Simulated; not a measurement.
TePtSe:

```
CELL_PARAMETERS angstrom
3.90767 0.00000 0.00000
-1.95383 3.38414 0.00000
0.00000 0.00000 5.34241
ATOMIC_POSITIONS crystal
Pt 0.33333 0.66667 0.99249
Te 0.00000 0.00000 0.25261
Se 0.66667 0.33333 0.75490
```

The cell comes from a database or a generator and needn't be the stable form of this composition.

Base run:

| Property | Result |
| --- | --- |
| Program | unnamed code |
| Functional | r2SCAN |
| Potentials or basis | built-in PAW |
| Cutoff | 500 eV (not typed: the program's choice for these potentials) |
| k mesh | 8 × 8 × 5 |
| Occupations | fermi-dirac, width 0.05 eV |
| Spin | no spin polarisation |

Its results: band gap on the k mesh none (metal or under the smearing width); pressure 0.1 GPa; largest force 0.020 eV/Å.

Q: The run is repeated on the same cell with these changes: functional from r2SCAN to LDA; cutoff from 500 eV (not typed: the program's choice for these potentials) to 420 eV (not typed: the program's choice for these potentials). What comes out?

A: Band gap on the k mesh none (metal or under the smearing width); pressure -4.5 GPa; largest force 0.232 eV/Å.

Caveats: spin-orbit coupling is left out, which moves the levels of the heavy elements; the PAW data sets come from PBE, with cores solved anew for the run's functional, which leaves a small shift of forces and pressure.

Wall times with 3 atoms in the input: LDA band structure, 11 s; r2SCAN band structure, 17 s. They ran on 2 threads of Intel Xeon Platinum 8375C (Ice Lake). Launch command: `dft run input.yaml --threads 2 --pin off --max-ram 5632MiB --backend cpu --events-out ev --progress --plain --runs-dir out`. This isn't a like-for-like benchmark. The hosts were shared, so the times are rough. The program was a development build.
